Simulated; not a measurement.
# Te: the effect of functional

Te:

```xyz
3
Lattice="4.3938 0.0000 0.0000 -2.1969 3.8051 0.0000 0.0000 0.0000 5.8439" Properties=species:S:1:pos:R:3 pbc="T T T"
Te    1.6059    2.7816    0.0000
Te   -0.5910    1.0236    3.8960
Te    1.1819    0.0000    1.9480
```

The cell isn't the ideal one: volume scaled by 0.96.

Alike in all runs:

| Property | Result |
| --- | --- |
| Program | unnamed code |
| Task | single point |
| Potentials or basis | all-electron LAPW, scalar-relativistic |
| Basis error allowed | 0.002 eV/atom |
| k mesh | 7 × 7 × 5 |
| Occupations | fermi-dirac, width 0.05 eV |
| Spin | no spin polarisation |

| functional | cutoff | gap on the mesh (eV) | pressure (GPa) | largest force (eV/Å) |
| --- | --- | --- | --- | --- |
| LDA | 224 eV (chosen from the basis error) | ? | ? | ? |
| PBEsol | 224 eV (chosen from the basis error) | 0.58 | 1.2 | 0.32 |
| r2SCAN | 223 eV (chosen from the basis error) | 0.72 | 3.2 | 0.13 |

Task: What does the run with functional LDA give?

Result: gap on the mesh 0.57 eV; pressure 0.1 GPa; largest force 0.27 eV/Å.

Caveats: spin-orbit coupling is left out, which moves the levels of the heavy elements; an odd mesh through Γ misses points on the zone boundary, where band edges often lie.

Wall-clock times with 3 atoms in the input: LDA single point, 20 s; PBEsol single point, 21 s; r2SCAN single point, 26 s. They ran on 2 threads of AMD EPYC 7R43 (Zen 3). Each time covers all that its run computed. The hosts were shared, so the times are rough. The program was a development build.
